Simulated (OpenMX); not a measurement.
Runs of OpenMX 3.8.5 on InP. The structure is hexagonal, space group P6_3mc (No. 186). The conventional cell has a = 4.168 Å, b = 4.168 Å, c = 6.840 Å, α = 90.00°, β = 90.00°, γ = 120.00°. In (site symmetry 3m) is surrounded by 4 P at 2.55 to 2.56 Å. P (site symmetry 3m) has 4 In at 2.55 to 2.56 Å as nearest neighbours. Measurements of this composition are mostly on another form, of space group No. 216.

```csv
level,gap on the mesh (eV),pressure (GPa),largest force (eV/Å)
PBE+D3(BJ),0.79,(a),0.01
PBE+D4,0.79,1.0,0.01
PBE,0.79,3.2,0.01
PBE+D3,0.79,1.9,0.01
```

Alike in all rows: task single point; potentials or basis OpenMX 2013 PBE set, In7.0-s3p2d2, P7.0-s2p2d1f1, grid cutoff 500 Ry; no spin polarisation; cell as given; k mesh 5 × 5 × 3; smearing fermi-dirac 0.05 eV.

Question: Fill in the values left out.

Answer: (a) 1.1.

Caveats: spin-orbit coupling is left out, which moves the levels of the heavy elements; the basis of atomic orbitals isn't converged, which shifts pressures, moduli and gaps.

A k mesh can miss the band edges, and the runs leave out spin-orbit coupling on In.

Wall time of the runs with 4 atoms in the input: PBE+D3 single point, 1.8 min; PBE+D3(BJ) single point, 1.9 min; PBE single point, 1.9 min; PBE+D4 single point, 2 min. They ran on one thread of Arm Neoverse V2. This isn't a like-for-like benchmark. The hosts were shared with other jobs.
